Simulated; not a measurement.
TaS2 under changes of volume

One of the cells (20.351 Å³/atom); the others are scaled copies at fixed shape and fractional positions:

```
Ta S
1.0
     1.66881    0.96349    6.32841
    -1.66881    0.96349    6.32841
     0.00000   -1.92698    6.32841
Ta S
1 2
Cartesian
  0.0000 0.0000 3.1658
  0.0000 0.0000 7.9443
  0.0000 0.0000 11.0457
```

Measurements of this composition are mostly on another form, of space group No. 194.

```yaml
Program: an electronic-structure code
Functional: LDA
Potentials_or_basis: all-electron LAPW, scalar-relativistic
Cutoff: 247 eV (chosen from the basis error)
Basis_error_allowed: 0.002 eV/atom
k_mesh: 9 × 9 × 9
Occupations: fermi-dirac, width 0.05 eV
Spin: no spin polarisation
```

| volume (Å³/atom) | energy over the lowest point (meV/atom) | pressure (GPa) | largest force (eV/Å) |
| --- | --- | --- | --- |
| 19.130 | 2.95 | 2.7 | 0.705 |
| 19.537 | 0.00 | -0.3 | 0.347 |
| 19.944 | 4.28 | -3.0 | 0.016 |
| 20.351 | 15.05 | -5.4 | 0.299 |
| 20.758 | ? | ? | ? |
| 21.165 | 53.45 | -9.5 | 0.843 |
| 21.572 | 79.94 | -11.2 | 1.086 |

Task: What does the run at 20.758 Å³/atom give?

Result: Energy over the lowest point 31.64 meV/atom; pressure -7.6 GPa; largest force 0.581 eV/Å.

Worked out: A Birch-Murnaghan fit of order 3 (a polynomial in V^(-2/3)) to the other rows has its minimum at 19.49 Å³/atom with B0 = V·E''(V) = 138 GPa and B' = 4.2 at fixed shape and positions, which overstates the stiffness. It gives 31.64 meV/atom at 20.758 Å³/atom, against the run's 31.64, and -dE/dV = -7.6 GPa, against -7.6.

Energies are extrapolated to zero smearing.

Caveats: forces of over 1 eV/Å show positions far from the minimum, so gaps and moduli don't describe the material at rest (some runs).

Timing: 7 timed runs behind this (LDA single point; inputs of 3 atoms) took 40 to 46 s of wall time each (median 43 s), on 2 threads of Intel Xeon Platinum 8375C (Ice Lake). Launch command: `dft run input.yaml --threads 2 --pin off --max-ram 6144MiB --backend cpu --events-out ev --progress --plain --runs-dir out`. The hosts were shared with other jobs. The program was a development build.
